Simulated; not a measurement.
## H₂O on several surfaces: where does it stick?

Plane-wave DFT, PBE+D3(BJ), scalar-relativistic PAW potentials, cutoff 420 eV, no spin-orbit coupling; no spin polarisation. One H₂O on the relaxed slab of each surface, relaxed from 2 to 3 starts; the lowest end is kept. E_ads counts from the clean slab and the free molecule, negative is bound, no zero-point or thermal terms.

| surface | area per molecule (Å²) | slab thickness (Å) |
| --- | --- | --- |
| InSe (R3m)(001), top plane Se | 56 | 5.4 |
| TaC (Fm-3m)(111), top plane Ta | 34 | 6.4 |
| ZnO (P6_3mc)(100), top plane ZnO | 34 | 6.6 |

Problem. Order the surfaces by binding, and say what becomes of the molecule.

Solution.
| surface | E_ads (eV) | ends as | lowest atom over the slab (Å) |
| --- | --- | --- | --- |
| ZnO (P6_3mc)(100), top plane ZnO | -1.15 | one piece | 1.02 |
| TaC (Fm-3m)(111), top plane Ta | -0.96 | one piece | 2.30 |
| InSe (R3m)(001), top plane Se | -0.17 | one piece | 2.40 |

Problem. What does that mean for selective growth or etching at 400 K?

Solution. Where it stays in one piece the residence time is τ = 10⁻¹³ s × exp(−E_ads/k_BT): ZnO (P6_3mc)(100), top plane ZnO 10^1 s, TaC (Fm-3m)(111), top plane Ta 10^-1 s, InSe (R3m)(001), top plane Se 10^-11 s. Times of over a second mean that it doesn't desorb within a process step: it stays, reacts or is displaced. The spread of 0.98 eV between the strongest and the weakest surface is 28 k_BT, which favours ZnO (P6_3mc)(100), top plane ZnO. Selectivity in a process also hangs on barriers, coverage, defects and the groups that really cover the surface; few starts were tried, so lower ends can exist.

Spin-orbit coupling, left out, matters for the members with heavy elements. Slabs are thin, meshes coarse (errors of a tenth or two of an eV), and their faces ideal or simply closed, not reconstructed as in a reactor.

Cost: about 210 core-minutes for the runs cited, on Intel Xeon Platinum 8259CL (Skylake/Cascade Lake), Intel Xeon Platinum 8375C (Ice Lake), Arm Neoverse V2 (shared hosts).